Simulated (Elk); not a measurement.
# Band structure of TaS$_{2}$

```yaml
crystal:
  lattice:
    - [0.00000, 11.25000, 2.83950]
    - [1.64650, 0.00000, 2.83950]
    - [1.64650, 11.25000, 0.00000]
  atoms:
    - { symbol: Ta, position: [0.92000, 0.92000, 0.08000] }
    - { symbol: S, position: [0.35840, 0.16560, 0.83440] }
    - { symbol: S, position: [0.16560, 0.35840, 0.64160] }
```

Atom numbers follow the list: Ta1, S2, S3.

The cell comes from COD entry 1536584, which wasn't checked; take it as a given geometry.

Spin polarisation is left out, and whether a magnetic state lies lower isn't shown here.

No spin–orbit coupling, which matters for the heavy atoms here.

These are results of DFT, PBE, all-electron APW+lo, Dirac cores, scalar-relativistic bands in Elk 11.2.3 with local patches, not measurements.

Settings: a Γ-centred 10×10×10 k mesh, Fermi–Dirac smearing of 0.0136 eV, R·Kmax = 8 on the mean sphere radius, lmax = 10, no spin polarisation; local orbitals for empty d or f shells were added to the species files; no run of a second program bears this one out, and levels, gaps and moments can depend on Elk's basis and start.

Points in fractions of the reciprocal vectors of this cell: Γ (0, 0, 0), Y (0.5, 0, 0.5), T (1, 0.5, 0.5), Z (0.5, 0.5, 0), Σ0 (0, 0.339, 0.339), U0 (1, 0.661, 0.661). The path joins them by straight lines in the order Γ–Y–T–Z–Γ–Σ0–U0–T–Y; legs that retrace an earlier one aren't tabulated. Energies are in eV from the Fermi level.

Task: List the levels at Y between -20 and 10 eV.

Result: -12.75, -12.39, -5.29, -2.50, -0.92, -0.20, -0.19, 0.47, 0.66, 1.90, 2.00, 2.84, 2.99, 3.95, 5.12, 7.98, 8.37, 9.59.

Task: List the levels at Z between -20 and 10 eV.

Result: -11.21, -11.20, -4.43, -3.87, -2.91, -2.15, -0.96, -0.65, -0.10, 2.58, 2.61, 3.16, 3.87, 4.58, 5.88, 7.32, 8.16, 8.55, 9.79, 9.82.

Task: List the levels at Γ between -20 and 10 eV.

Result: -12.75, -12.39, -5.29, -2.48, -0.93, -0.20, -0.19, 0.47, 0.66, 1.90, 2.00, 2.84, 2.99, 3.76, 5.75, 7.09, 8.58, 9.32.

Task: What is the band gap?

Result: none: with an odd electron count and no spin polarisation the bands can't all be full, a metal in this set-up (spin order or a larger cell could open a gap).

Run time: the Elk run behind this (3 atoms in its input) took 17 min on one thread of Intel Xeon Platinum 8488C (Sapphire Rapids). Command: `OMP_NUM_THREADS=1 elk`. The host was shared with other jobs.
